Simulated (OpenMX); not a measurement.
AlSn:

```
Sn Al
1.0
     4.19811    0.00000    0.00000
    -2.09905    3.63567    0.00000
     0.00000    0.00000    3.30685
Sn Al
1 1
Cartesian
  0.0049 2.4017 1.6397
  0.0147 0.0155 -0.0180
```

The cell comes from a database or a generator and needn't be the stable form of this composition.

The cell isn't the ideal one: atoms moved at random, drawn with an rms of 0.05 Å.

Base run:

- Program: OpenMX 3.8.5
- Functional: PBE
- Potentials or basis: OpenMX 2013 PBE set, Sn7.0-s3p2d2f1, Al7.0-s3p2d2, grid cutoff 500 Ry
- k mesh: 7 × 7 × 9
- Occupations: fermi-dirac, width 0.05 eV
- Spin: no spin polarisation

Its results: band gap on the k mesh none (metal or under the smearing width); pressure -2.1 GPa; largest force 0.123 eV/Å.

**Question.** The run is repeated on the same cell with these changes: potentials or basis from OpenMX 2013 PBE set, Sn7.0-s3p2d2f1, Al7.0-s3p2d2, grid cutoff 500 Ry to OpenMX 2013 PBE set, Sn7.0-s3p2d2, Al7.0-s2p2d1, grid cutoff 500 Ry. What comes out?

**Answer.** Band gap on the k mesh none (metal or under the smearing width); pressure 0.4 GPa; largest force 0.131 eV/Å.

Caveats: the basis of atomic orbitals isn't converged, which shifts pressures, moduli and gaps.

Timing: of two timed runs behind this (PBE single point; inputs of 2 atoms), the shorter took 56 s of wall time and the longer 1.8 min, on one thread of Arm Neoverse V1. Launch command: `openmx AlSn.dat -nt 1 > AlSn.std`. The hosts were shared with other jobs, which can slow a run.
